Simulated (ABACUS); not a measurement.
# HgSe: equation of state with PBE

HgSe:

```
Hg Se
1.0
     0.00000    3.03900    3.03900
     3.03900    0.00000    3.03900
     3.03900    3.03900    0.00000
Hg Se
1 1
Cartesian
  0.0000 0.0000 0.0000
  4.5585 4.5585 4.5585
```

```
Program             : ABACUS 3.10.1
Task                : equation of state
Functional          : PBE
Potentials or basis : SPMS ONCV 1.0 PBE
Cutoff              : 1361 eV
Density cutoff      : 5442 eV
Basis               : TZDP LCAO (the cutoffs set its grid)
k mesh              : 7 × 7 × 7
Occupations         : fermi-dirac, width 0.05 eV
Spin                : no spin polarisation
```

```
Equilibrium volume : 30.84 Å³/atom (rough: see the caveat)
Bulk modulus       : 42 GPa (rough)
```

Energy against volume, from the lowest point:
```csv
volume (Å³/atom),energy (meV/atom)
26.383,112.41
27.505,54.98
28.628,18.99
29.751,0.00
```

All runs of the series together: 44 s on 4 threads of Intel(R) Xeon(R) Platinum 8488C (Sapphire Rapids) (shared host).

Caveat: the atomic orbitals were generated for these runs and aren't a published set; the minimum lies near or beyond the end of the volumes run; the basis of atomic orbitals isn't converged, which shifts pressures, moduli and gaps. Spin-orbit coupling is left out, which matters for the levels of Hg.
